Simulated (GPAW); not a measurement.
# GaSb (F-43m) in GPAW: notebook

One crystal, GaSb, is run at these levels: BLYP, PBE; tasks: relaxation of cell and atoms, single point.

Program: GPAW 26.7.0. These are calculated values, not measurements. Logs are shortened: lines on timing, memory, paths and dates and some standing lists are left out, and cuts for length are marked. The log counts tension as positive stress, the text compression.

**Measured values to compare with.**

From a printed reference work, data compilation, for a bulk crystal of GaSb at 4.2 K: band gap 0.811 eV (direct).

How close the calculation comes is told below.

### 1 The crystal as given

The structure is cubic, space group F-43m (No. 216). The conventional cell has a = 6.118 Å, b = 6.118 Å, c = 6.118 Å, α = 90.00°, β = 90.00°, γ = 90.00°. Sb (site symmetry -43m) has 4 Ga at 2.65 Å as nearest neighbours. Around Ga (site symmetry -43m) lie 4 Sb at 2.65 Å.

### 2 Relaxation of cell and atoms, BLYP

run.py

```python
from ase import Atoms
from ase.filters import FrechetCellFilter
from ase.io import write
from ase.optimize import BFGS
from gpaw import GPAW, PW, setup_paths

setup_paths.insert(0, '.')

atoms = Atoms(['Sb', 'Ga'],
              cell=[[0.0, 3.059, 3.059],
                    [3.059, 0.0, 3.059],
                    [3.059, 3.059, 0.0]],
              scaled_positions=[[0.75, 0.75, 0.75],
                                [0.0, 0.0, 0.0]],
              pbc=True)

calc = GPAW(mode=PW(600),
            xc='BLYP',
            kpts={'size': (8, 8, 8), 'gamma': True},
            occupations={'name': 'fermi-dirac', 'width': 0.05},
            nbands=18,
            convergence={'density': 1e-05, 'forces': 0.0001},
            eigensolver='davidson',
            maxiter=150,
            txt='gpaw.txt')
atoms.calc = calc
opt = BFGS(FrechetCellFilter(atoms), trajectory='relax.traj', logfile='-')
done = opt.run(fmax=0.01, steps=40)
calc.write('gs.gpw')
write('result.traj', atoms)
print('Converged:', done)
print('Cell:', atoms.cell.cellpar().round(4))
print('Volume:', round(atoms.get_volume(), 4))
print(atoms.get_scaled_positions().round(5))
```

Potentials or basis: PAW data sets generated in the run's folder for this functional, pw.

Run with:

```
$ gpaw-setup -f BLYP Ga Sb
$ OMP_NUM_THREADS=1 python run.py
```

gpaw.txt:

```text
__  _  _
 | _ |_)|_||  |
 |__||  | ||/\| - 26.7.0

Input parameters:
  mode=PW(ecut=600.0),
  convergence={'density': 1e-05, 'forces': 0.0001},
  eigensolver=Davidson(niter=2),
  kpts=MonkhorstPack(size=(8, 8, 8), gamma=True),
  maxiter=150,
  nbands=18,
  occupations=Occupations(name='fermi-dirac', width=0.05),
  xc=XC(name='BLYP')

Diagonalizing LCAO Hamiltonian
Converting LCAO to pw mode

                     Sb

       Ga

Atoms  # Å, Bohr magnetons
|   | symbol |        x |        y |        z |    initial magnetic moments |
|---|--------|----------|----------|----------|-----------------------------|
| 0 |     Sb | 4.588500 | 4.588500 | 4.588500 | ( 0.0000,  0.0000,  0.0000) |
| 1 |     Ga | 0.000000 | 0.000000 | 0.000000 | ( 0.0000,  0.0000,  0.0000) |

Unit cell  # Å
| periodic |        x |        y |        z |  lengths |    angles |
|----------|----------|----------|----------|----------|-----------|
|      yes | 0.000000 | 3.059000 | 3.059000 | 4.326079 | 60.000000 |
|      yes | 3.059000 | 0.000000 | 3.059000 | 4.326079 | 60.000000 |
|      yes | 3.059000 | 3.059000 | 0.000000 | 4.326079 | 60.000000 |

Number of symmetries: 24
Symmetry operations  # r_c * U_cc + t_c -> r_c
|    | kind |            matrix            |
|----|------|------------------------------|
|  0 |  E   |  1, 0, 0,  0, 1, 0,  0, 0, 1 |
|  1 |  σ   |  1, 0, 0,  0, 0, 1,  0, 1, 0 |
|  2 |  σ   |  1, 0,-1,  0, 1,-1,  0, 0,-1 |
|  3 |  C3  |  1, 0,-1,  0, 0,-1,  0, 1,-1 |
|  4 |  C3  |  1,-1, 0,  0,-1, 1,  0,-1, 0 |
|  5 |  σ   |  1,-1, 0,  0,-1, 0,  0,-1, 1 |
|  6 |  σ   |  0, 1, 0,  1, 0, 0,  0, 0, 1 |
|  7 |  C3  |  0, 1, 0,  0, 0, 1,  1, 0, 0 |
|  8 |  C2  |  0, 1,-1,  1, 0,-1,  0, 0,-1 |
|  9 |  S4  |  0, 1,-1,  0, 0,-1,  1, 0,-1 |
| 10 |  C3  |  0, 0, 1,  1, 0, 0,  0, 1, 0 |
| 11 |  σ   |  0, 0, 1,  0, 1, 0,  1, 0, 0 |
| 12 |  S4  |  0, 0,-1,  1, 0,-1,  0, 1,-1 |
| 13 |  C3  |  0, 0,-1,  0, 1,-1,  1, 0,-1 |
| 14 |  S4  |  0,-1, 1,  1,-1, 0,  0,-1, 0 |
| 15 |  C2  |  0,-1, 1,  0,-1, 0,  1,-1, 0 |
| 16 |  C3  |  0,-1, 0,  1,-1, 0,  0,-1, 1 |
| 17 |  S4  |  0,-1, 0,  0,-1, 1,  1,-1, 0 |
| 18 |  S4  | -1, 1, 0, -1, 0, 1, -1, 0, 0 |
| 19 |  C3  | -1, 1, 0, -1, 0, 0, -1, 0, 1 |
| 20 |  C3  | -1, 0, 1, -1, 1, 0, -1, 0, 0 |
| 21 |  S4  | -1, 0, 1, -1, 0, 0, -1, 1, 0 |
| 22 |  σ   | -1, 0, 0, -1, 1, 0, -1, 0, 1 |
| 23 |  C2  | -1, 0, 0, -1, 0, 1, -1, 1, 0 |
[... 116 lines left out ...]
occupation numbers:
  Fermi-Dirac:
    width: 0.0500  # eV

poisson solver:
  ecut: 4800.0  # eV

xc functional:
  name: BLYP with 2 nearest neighbor stencil

convergence criteria:
- Maximum integral of absolute [dens]ity change: 1e-05 electrons / valence electron
- Maximum change in the atomic [forces] across last 2 cycles: 0.0001 eV/Ang OR
Maximum error relative to the maximum force is below inf
- Maximum [total energy] change in last 3 cyles: 0.0005 eV / valence electron
- Maximum integral of absolute [eigenst]ate change: 4e-08 eV^2 / valence electron
maximum number of iterations: 150

SCF iterations
|iter     | |      energy | eigst |  dens |force |
|---------|-|-------------|-------|-------|------|
|iter:   1| |   -6.318672 | +0.25 |       |      |
|iter:   2| |   -6.338642 | -0.65 | -1.28 |      |
|iter:   3| |   -6.306161 | -1.65 | -1.30 |      |
|iter:   4| |   -6.302834 | -2.73 | -1.96 |      |
|iter:   5| |   -6.303157c| -3.80 | -2.32 |      |
|iter:   6| |   -6.303248c| -4.50 | -2.76 |      |
|iter:   7| |   -6.303259c| -5.34 | -3.43 |      |
|iter:   8| |   -6.303260c| -6.10 | -4.25 |      |
|iter:   9| |   -6.303260c| -6.87 | -4.79 |      |
|iter:  10| |   -6.303260c| -7.74c| -5.53c|      |
|iter:  11| |   -6.303260c| -8.47c| -6.02c|-15.64c|

Converged in 11 steps
Energy contributions relative to reference atoms: (reference = -229194.283975)

Energy contributions:
  Kinetic:          17.870585
  Coulomb:         -15.855453
  Zero:              0.280563
  External:          0.000000
  Xc:               -8.598715
  Entropy:          -0.000484
  Spinorbit:         0.000000
  ----------------------------
[... 52 lines left out ...]
[... 123 lines left out ...]
xc functional:
  name: BLYP with 2 nearest neighbor stencil

convergence criteria:
- Maximum integral of absolute [dens]ity change: 1e-05 electrons / valence electron
- Maximum change in the atomic [forces] across last 2 cycles: 0.0001 eV/Ang OR
Maximum error relative to the maximum force is below inf
- Maximum [total energy] change in last 3 cyles: 0.0005 eV / valence electron
- Maximum integral of absolute [eigenst]ate change: 4e-08 eV^2 / valence electron
maximum number of iterations: 150

SCF iterations
|iter     | |      energy | eigst |  dens |force |
|---------|-|-------------|-------|-------|------|
|iter:   1| |   -6.348870 |       |       |      |
|iter:   2| |   -6.347423 | -2.90 | -2.05 |      |
|iter:   3| |   -6.339578 | -2.74 | -2.07 |      |
|iter:   4| |   -6.336614 | -3.76 | -2.66 |      |
|iter:   5| |   -6.336548c| -4.49 | -2.93 |      |
|iter:   6| |   -6.336562c| -5.47 | -3.62 |      |
|iter:   7| |   -6.336565c| -6.22 | -4.06 |      |
|iter:   8| |   -6.336565c| -7.45c| -4.95 |      |
|iter:   9| |   -6.336565c| -7.90c| -5.37c|      |
|iter:  10| |   -6.336565c| -9.33c| -6.07c|-15.98c|

Converged in 10 steps
Energy contributions relative to reference atoms: (reference = -229194.283975)

Energy contributions:
  Kinetic:          15.806551
  Coulomb:         -14.148060
  Zero:              0.279915
  External:          0.000000
  Xc:               -8.274731
  Entropy:          -0.000480
  Spinorbit:         0.000000
  ----------------------------
  Free energy:      -6.336805
  Extrapolated:     -6.336565

dipole moment: (-11.336225, -11.336225, -11.336225)  # |e|*Ang

Fermi level: 5.124
Eigenvalues  # (at kpt = [0.000, 0.000, 0.000])
| band index |      eig [eV] | occ [0-2] |
|------------|---------------|-----------|
|          0 |       -23.562 |     2.000 |
|        ... |               |           |
|          2 |       -23.562 |     2.000 |
|          3 |       -23.542 |     2.000 |
|          4 |       -23.542 |     2.000 |
|          5 |        -6.255 |     2.000 |
|          6 |         4.829 |     1.995 |
|          7 |         5.084 |     1.383 |
[... 8 lines left out ...]
|         16 |        14.806 |     0.000 |
|         17 |        14.806 |     0.000 |
[... 686 lines left out ...]
poisson solver:
  ecut: 4800.0  # eV

xc functional:
  name: BLYP with 2 nearest neighbor stencil

convergence criteria:
- Maximum integral of absolute [dens]ity change: 1e-05 electrons / valence electron
- Maximum change in the atomic [forces] across last 2 cycles: 0.0001 eV/Ang OR
Maximum error relative to the maximum force is below inf
- Maximum [total energy] change in last 3 cyles: 0.0005 eV / valence electron
- Maximum integral of absolute [eigenst]ate change: 4e-08 eV^2 / valence electron
maximum number of iterations: 150

SCF iterations
|iter     | |      energy | eigst |  dens |force |
|---------|-|-------------|-------|-------|------|
|iter:   1| |   -6.400326 |       |       |      |
|iter:   2| |   -6.400318 | -4.99 | -3.16 |      |
|iter:   3| |   -6.400274c| -4.93 | -3.18 |      |
|iter:   4| |   -6.400255c| -5.90 | -3.74 |      |
|iter:   5| |   -6.400254c| -6.68 | -4.03 |      |
|iter:   6| |   -6.400254c| -7.64c| -4.74 |      |
|iter:   7| |   -6.400254c| -8.35c| -5.14c|      |
|iter:   8| |   -6.400254c| -9.44c| -5.91c|-16.21c|

Converged in 8 steps
Energy contributions relative to reference atoms: (reference = -229194.283975)

Energy contributions:
  Kinetic:           7.720507
  Coulomb:          -7.465328
  Zero:              0.277385
  External:          0.000000
  Xc:               -6.932433
  Entropy:          -0.000770
  Spinorbit:         0.000000
  ----------------------------
  Free energy:      -6.400639
  Extrapolated:     -6.400254

dipole moment: (-11.984544, -11.984544, -11.984544)  # |e|*Ang

Fermi level: 4.260
Eigenvalues  # (at kpt = [0.000, 0.000, 0.000])
| band index |      eig [eV] | occ [0-2] |
|------------|---------------|-----------|
|          0 |       -24.307 |     2.000 |
|        ... |               |           |
|          2 |       -24.307 |     2.000 |
|          3 |       -24.292 |     2.000 |
|          4 |       -24.292 |     2.000 |
|          5 |        -6.555 |     2.000 |
|          6 |         3.363 |     2.000 |
|          7 |         4.228 |     1.317 |
[... 8 lines left out ...]
|         16 |        13.833 |     0.000 |
|         17 |        13.833 |     0.000 |

No gap
No difference between direct/indirect transitions

Stress tensor  # eV/Ang^3
|         x |         y |         z |
|-----------|-----------|-----------|
| -0.000007 | -0.000000 | -0.000000 |
| -0.000000 | -0.000007 | -0.000000 |
| -0.000000 | -0.000000 | -0.000007 |

Forces  # eV/Ang
|       x |        y |       z |
|---------|----------|---------|
| 0.00000 |  0.00000 | 0.00000 |  # Sb   0
| 0.00000 | -0.00000 | 0.00000 |  # Ga   1

# Writing to gs.gpw (mode='')
```

It took 68 s on 1 thread of Arm Neoverse V2, shared host; peak memory 0.24 GiB.

Results:

```
Free energy                            : -6.4006 eV
Relaxed volume                         : 31.92 Å³/atom
Relaxed cell                           : a = 4.486 Å, b = 4.486 Å, c = 4.486 Å, α = 60.00°, β = 60.00°, γ = 60.00°
Space group after relaxing (to 0.05 Å) : F-43m (No. 216)
Energy gained by relaxing              : 48.5 meV/atom
Ionic steps                            : 5
Pressure after relaxing                : 0.0 GPa
Band gap on the k mesh                 : none (metal or under the smearing width)
```

The path:
```tsv
step	energy change (eV)	largest force (eV/Å)	pressure (GPa)	volume (Å³)
1	0.0000	0.0000	5.20	57.25
2	-0.0333	0.0000	4.05	58.40
3	-0.0958	0.0000	0.46	63.06
4	-0.0970	0.0000	0.06	63.74
5	-0.0970	0.0000	0.00	63.84
```

Final structure:
```xyz
2
Lattice="0.0000 3.1721 3.1721 3.1721 0.0000 3.1721 3.1721 3.1721 0.0000" Properties=species:S:1:pos:R:3 pbc="T T T"
Sb    4.7581    4.7581    4.7581
Ga    0.0000    0.0000    0.0000
```

Levels at points of the mesh, in eV from the Fermi level:
```tsv
k point	band 5	band 6	band 7	band 8	band 9	band 10	band 11	band 12	band 13	band 14
(0.00, 0.00, 0.00)	-28.55	-10.82	-0.90	-0.03	-0.03	-0.03	2.83	2.83	2.83	5.92
(0.50, 0.50, 0.00)	-28.55	-8.87	-6.38	-2.20	-2.20	1.04	1.56	7.92	7.92	9.26
(0.50, 0.50, 0.50)	-28.55	-9.52	-5.89	-1.01	-1.01	0.16	3.80	3.80	6.70	8.65
```

Caveat: the real-space grid changes only in steps as the cell moves; the volume moved by +12 % from the deposited cell, more than functionals usually miss; this crystal is a semiconductor, whose small gap the functional closes, so the metal is an error of the method.

### 3 Single point, PBE

run.py

```python
from ase.dft.bandgap import bandgap
from ase.io import read, write
from ase.units import GPa
from gpaw import GPAW, PW

atoms = read('GaSb.xyz')

calc = GPAW(mode=PW(600),
            xc='PBE',
            kpts={'size': (8, 8, 8), 'gamma': True},
            occupations={'name': 'methfessel-paxton', 'order': 0, 'width': 0.012},
            nbands=18,
            convergence={'density': 1e-05, 'energy': 1e-05},
            maxiter=150,
            txt='gpaw.txt')
atoms.calc = calc
energy = atoms.get_potential_energy()
forces = atoms.get_forces()
stress = atoms.get_stress()
calc.write('gs.gpw')
write('result.traj', atoms)
print(f'Energy: {energy:.6f} eV')
print('Forces (eV/A):')
print(forces.round(4))
print('Stress (GPa):', (stress / GPa).round(3))
print('Fermi level:', round(calc.get_fermi_level(), 4), 'eV')
print(f'Gap: {bandgap(calc)[0]:.4f} eV, direct: {bandgap(calc, direct=True)[0]:.4f} eV')
```

GaSb.xyz

```xyz
2
Lattice="0.0000000000 3.0590000000 3.0590000000 3.0590000000 0.0000000000 3.0590000000 3.0590000000 3.0590000000 0.0000000000" Properties=species:S:1:pos:R:3 pbc="T T T"
Sb     4.5885000000      4.5885000000      4.5885000000
Ga     0.0000000000      0.0000000000      0.0000000000
```

Potentials or basis: GPAW PAW data sets (gpaw-data 1.2.1), pw.

Run with:

```
$ OMP_NUM_THREADS=1 python run.py
```

Wall time 12 s (1 thread of Arm Neoverse V2, shared host); peak memory 0.17 GiB.

It converged, with:

```yaml
Free_energy: -7.6464 eV
Pressure: 2.3 GPa
Band_gap_on_the_k_mesh: 0.09 eV, direct
```

Levels at points of the mesh, in eV from the valence-band top:
| k point | band 7 | band 8 | band 9 | band 10 | band 11 | band 12 |
| --- | --- | --- | --- | --- | --- | --- |
| (0.00, 0.00, 0.00) | 0.00 | 0.00 | 0.00 | 0.09 | 2.82 | 2.82 |
| (0.50, 0.50, 0.00) | -6.76 | -2.56 | -2.56 | 0.94 | 1.28 | 8.75 |
| (0.50, 0.50, 0.50) | -6.33 | -1.15 | -1.15 | 0.44 | 3.79 | 3.79 |

Caveat: spin-orbit coupling is left out, which moves the levels of the heavy elements.

### 4 Single point, PBE

Edit run.py of step 3 so:

```diff
@@ -1,3 +1,4 @@
+from ase import Atoms
 from ase.dft.bandgap import bandgap
-from ase.io import read, write
+from ase.io import write
 from ase.units import GPa
@@ -5,3 +6,9 @@
 
-atoms = read('GaSb.xyz')
+atoms = Atoms(['Sb', 'Ga'],
+              cell=[[0.0, 3.059, 3.059],
+                    [3.059, 0.0, 3.059],
+                    [3.059, 3.059, 0.0]],
+              scaled_positions=[[0.75, 0.75, 0.75],
+                                [0.0, 0.0, 0.0]],
+              pbc=True)
 
@@ -10,3 +17,3 @@
             kpts={'size': (8, 8, 8), 'gamma': True},
-            occupations={'name': 'methfessel-paxton', 'order': 0, 'width': 0.012},
+            occupations={'name': 'methfessel-paxton', 'order': 0, 'width': 0.013000000000000001},
             nbands=18,
```

Run with:

```
$ OMP_NUM_THREADS=1 python run.py
```

Run time: 12 s. Hardware: 1 thread of Arm Neoverse V2, shared host; peak memory 0.17 GiB.

It converged, with:

| Property | Result |
| --- | --- |
| Free energy | -7.6464 eV |
| Pressure | 2.3 GPa |
| Band gap on the k mesh | 0.09 eV, direct |

Levels at points of the mesh, in eV from the valence-band top:
```tsv
k point	band 7	band 8	band 9	band 10	band 11	band 12
(0.00, 0.00, 0.00)	0.00	0.00	0.00	0.09	2.82	2.82
(0.50, 0.50, 0.00)	-6.76	-2.56	-2.56	0.94	1.28	8.75
(0.50, 0.50, 0.50)	-6.33	-1.15	-1.15	0.44	3.79	3.79
```

Caveat: spin-orbit coupling is left out, which moves the levels of the heavy elements.

### 5 Single point, PBE

run.py

```python
from ase.dft.bandgap import bandgap
from ase.io import read, write
from ase.units import GPa
from gpaw import GPAW, PW

atoms = read('GaSb.xyz')

calc = GPAW(mode=PW(600),
            xc='PBE',
            kpts={'size': (8, 8, 8), 'gamma': True},
            occupations={'name': 'methfessel-paxton', 'order': 0, 'width': 0.014},
            nbands=18,
            convergence={'density': 1e-05, 'energy': 1e-05},
            maxiter=150,
            txt='gpaw.txt')
atoms.calc = calc
energy = atoms.get_potential_energy()
forces = atoms.get_forces()
stress = atoms.get_stress()
calc.write('gs.gpw')
write('result.traj', atoms)
print(f'Energy: {energy:.6f} eV')
print('Forces (eV/A):')
print(forces.round(4))
print('Stress (GPa):', (stress / GPa).round(3))
print('Fermi level:', round(calc.get_fermi_level(), 4), 'eV')
print(f'Gap: {bandgap(calc)[0]:.4f} eV, direct: {bandgap(calc, direct=True)[0]:.4f} eV')
```

GaSb.xyz is that of step 3.

Run with:

```
$ OMP_NUM_THREADS=1 python run.py
```

It took 12 s on 1 thread of Arm Neoverse V2, shared host; peak memory 0.17 GiB.

The run converged. Its results:

| Property | Result |
| --- | --- |
| Free energy | -7.6464 eV |
| Pressure | 2.3 GPa |
| Band gap on the k mesh | 0.09 eV, direct |

Levels at points of the mesh, in eV from the valence-band top:
| k point | band 7 | band 8 | band 9 | band 10 | band 11 | band 12 |
| --- | --- | --- | --- | --- | --- | --- |
| (0.00, 0.00, 0.00) | 0.00 | 0.00 | 0.00 | 0.09 | 2.82 | 2.82 |
| (0.50, 0.50, 0.00) | -6.76 | -2.56 | -2.56 | 0.94 | 1.28 | 8.75 |
| (0.50, 0.50, 0.50) | -6.33 | -1.15 | -1.15 | 0.44 | 3.79 | 3.79 |

Caveat: spin-orbit coupling is left out, which moves the levels of the heavy elements.

### 6 The runs side by side

```tsv
task	level	potentials or basis	cell	smearing	eigensolver	optimizer	fmax	max steps	convergence	gap on the mesh (eV)	pressure (GPa)
relaxation of cell and atoms	BLYP	PAW data sets generated in the run's folder for this functional, pw	relaxed	fermi-dirac 0.05 eV	davidson	BFGS	0.01 eV/Å	40	density=1e-05 forces=0.0001	none	0.0
single point	PBE	GPAW PAW data sets (gpaw-data 1.2.1), pw	as given	gaussian 0.012 eV	-	-	-	-	-	0.09	2.3
single point	PBE	GPAW PAW data sets (gpaw-data 1.2.1), pw	as given	gaussian 0.013 eV	-	-	-	-	-	0.09	2.3
single point	PBE	GPAW PAW data sets (gpaw-data 1.2.1), pw	as given	gaussian 0.014 eV	-	-	-	-	-	0.09	2.3
```

Alike in all rows: no spin polarisation; k mesh 8 × 8 × 8; cutoff (eV) 600.

Caveats: spin-orbit coupling is left out, which moves the levels of the heavy elements (some runs); the real-space grid changes only in steps as the cell moves (some runs); the volume moved by +12 % from the deposited cell, more than functionals usually miss (some runs); this crystal is a semiconductor, whose small gap the functional closes, so the metal is an error of the method (some runs).

Total energies depend on the potentials used, so only differences within one code and one set of settings carry meaning.

### 7 Against experiment

Step 3. Measured gap of GaSb: 0.811 eV (direct; 4.2 K; a printed reference work, data compilation). This calculation gives 0.09 eV (-0.72 eV). Spin-orbit coupling on Ga, Sb is left out. The value is that of PBE on a finite k mesh, which can miss the band edges, without temperature or zero-point motion. Semilocal functionals fall short of measured gaps as a rule.

Step 4. A measured gap of GaSb is 0.811 eV (direct; 4.2 K; a printed reference work, data compilation); the calculated 0.09 eV misses it by -0.72 eV. Spin-orbit coupling on Ga, Sb is left out. The value is that of PBE on a finite k mesh, which can miss the band edges, without temperature or zero-point motion. Semilocal functionals fall short of measured gaps as a rule.

Step 5. Measured gap of GaSb: 0.811 eV (direct; 4.2 K; a printed reference work, data compilation). This calculation gives 0.09 eV (-0.72 eV). Spin-orbit coupling on Ga, Sb is left out. The value is that of PBE on a finite k mesh, which can miss the band edges, without temperature or zero-point motion. Semilocal functionals fall short of measured gaps as a rule.
